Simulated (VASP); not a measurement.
Set up this calculation in VASP 6.6.1, as the native input.

```yaml
Task: single point
Functional: PBEsol
Potentials_or_basis: VASP PAW PBE potentials, release 64 (K_sv, Cd, F)
Cutoff: 520 eV
k_mesh: 6 × 6 × 6
Occupations: gaussian, width 0.05 eV
Spin: no spin polarisation
Dipole_correction: no
Further_INCAR_settings: ALGO = Fast; EDIFF = 1e-07; NBANDS = 29
```

The structure of KCdF3 lies in POSCAR:

```
KCdF3
1.0
    4.3846329706     -0.1047523235     -0.1047523235
   -0.1047523235      4.3846329706     -0.1047523235
   -0.1047523235     -0.1047523235      4.3846329706
K Cd F
1 1 3
Direct
    0.0000000000      0.0000000000      0.0000000000
    0.5000000000      0.5000000000      0.5000000000
    0.0000000000      0.5000000000      0.5000000000
    0.5000000000      0.0000000000      0.5000000000
    0.5000000000      0.5000000000      0.0000000000
```

The cell comes from a database or a generator and needn't be the stable form of this composition.

The input as run:

INCAR

```
SYSTEM = KCdF3
ALGO     = Fast           ! electronic algorithm
EDIFF    = 1E-7           ! SCF threshold, eV
ENCUT    = 520            ! plane-wave cutoff, eV
GGA      = PS             ! functional
ISIF     = 2              ! what is computed and relaxed
ISMEAR   = 0              ! smearing method
LASPH    = .TRUE.         ! aspherical terms in the spheres
LCHARG   = .FALSE.        ! write CHGCAR
LREAL    = .FALSE.        ! projectors in reciprocal space
LWAVE    = .FALSE.        ! write WAVECAR
NBANDS   = 29             ! bands
NELM     = 100            ! most SCF steps
PREC     = Accurate       ! precision mode
SIGMA    = 0.05           ! smearing width, eV
```

KPOINTS

```
k-points
0
G
  6 6 6
  0 0 0
```

Potentials or basis: VASP PAW PBE potentials, release 64 (K_sv, Cd, F).

Launch:

```sh
$ cat potpaw_PBE.64/K_sv/POTCAR potpaw_PBE.64/Cd/POTCAR potpaw_PBE.64/F/POTCAR > POTCAR
$ mpirun -np 1 vasp_std > vasp.out
```

Results of the run:

```json
{"Pressure": "0.5 GPa", "Band gap on the k mesh": "2.93 eV, indirect (least direct gap 4.58 eV)"}
```

Caveat: the PAW data sets were made with another functional, which shifts forces and pressure a little.

It took 49 s on 1 thread of Intel(R) Xeon(R) 6975P-C (Granite Rapids), with other jobs on the host, peak memory 0.25 GiB.
